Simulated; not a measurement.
## InP: the effect of functional

Crystal: InP.

```
In P
1.0
     4.14014    0.00000    0.00000
    -2.07007    3.58546    0.00000
     0.00000    0.00000    6.79408
In P
2 2
Direct
  0.33333 0.66667 0.00020
  0.66667 0.33333 0.50020
  0.33333 0.66667 0.37480
  0.66667 0.33333 0.87480
```

Measurements of this composition are mostly on another form, of space group No. 216.

The cell isn't the ideal one: volume scaled by 0.98.

Alike in all runs:

* Program: an electronic-structure code
* Task: single point
* Potentials or basis: all-electron LAPW, scalar-relativistic
* Basis error allowed: 0.002 eV/atom
* k mesh: 7 × 7 × 4
* Occupations: fermi-dirac, width 0.05 eV
* Spin: no spin polarisation

```csv
functional,cutoff,gap on the mesh (eV),pressure (GPa)
LDA,225 eV (chosen from the basis error),0.53,-1.4
PBEsol,224 eV (chosen from the basis error),?,?
r2SCAN,224 eV (chosen from the basis error),1.23,1.5
```

Question: What does the run with functional PBEsol give?

Answer: gap on the mesh 0.67 eV; pressure 0.4 GPa.

Caveats: spin-orbit coupling is left out, which moves the levels of the heavy elements.

Wall-clock times with 4 atoms in the input: LDA single point, 20 s; PBEsol single point, 22 s; r2SCAN single point, 23 s. They ran on 2 threads of Arm Neoverse V1. Each time covers all that its run computed. The hosts were shared, so the times are rough. The program was a development build.
